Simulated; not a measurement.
# YSi$_{2}$ under pressure

Level of theory: DFT PBEsol, scalar-relativistic, plane waves, PAW. Settings: 420 eV cutoff, 12×12×12 k-mesh, Gaussian smearing of 0.10 eV, no spin polarisation.

Starting point, cell and atoms relaxed:

```
CELL_PARAMETERS angstrom
4.06250 0.00000 0.00000
-2.03125 3.51822 0.00000
0.00000 0.00000 3.90238
ATOMIC_POSITIONS crystal
Y 0.00000 0.00000 0.00000
Si 0.33333 0.66667 0.50000
Si 0.66667 0.33333 0.50000
```

Cell and atoms are relaxed at each pressure within the symmetry of the start, at zero temperature, so transitions that lower the symmetry aren't seen. The k-mesh given is that at zero pressure and may differ at others. a, b and c are the lengths of the cell vectors above.

```csv
P (GPa),V (Å³/atom),V/V0,a (Å),b (Å),c (Å)
-3,19.26,1.036,4.104,4.104,3.962
0,18.59,1.000,4.062,4.062,3.902
3,18.01,0.969,4.025,4.025,3.851
8,17.24,0.927,3.980,3.980,3.770
15,16.38,0.881,3.930,3.930,3.675
30,15.02,0.808,3.857,3.857,3.499
60,13.22,0.711,3.773,3.773,3.217
```

Task: What bulk modulus and pressure derivative fit these points?

Result: A third-order Birch–Murnaghan fit gives B0 = 94 GPa and B0' = 3.7.

Task: Which cell vector or vectors give way most up to 60 GPa?

Result: c: the changes are a -7.1 %, b -7.1 %, c -17.6 %.

Timing: 7 of the runs behind this (inputs of 3 atoms) needed 20 to 43 s of wall time each (median 27 s), on one thread of Arm Neoverse N1 or Intel Xeon Platinum 8375C (Ice Lake). For example: PBEsol cell relaxation, 43 s. The hosts were shared with other jobs. The program was a development build.
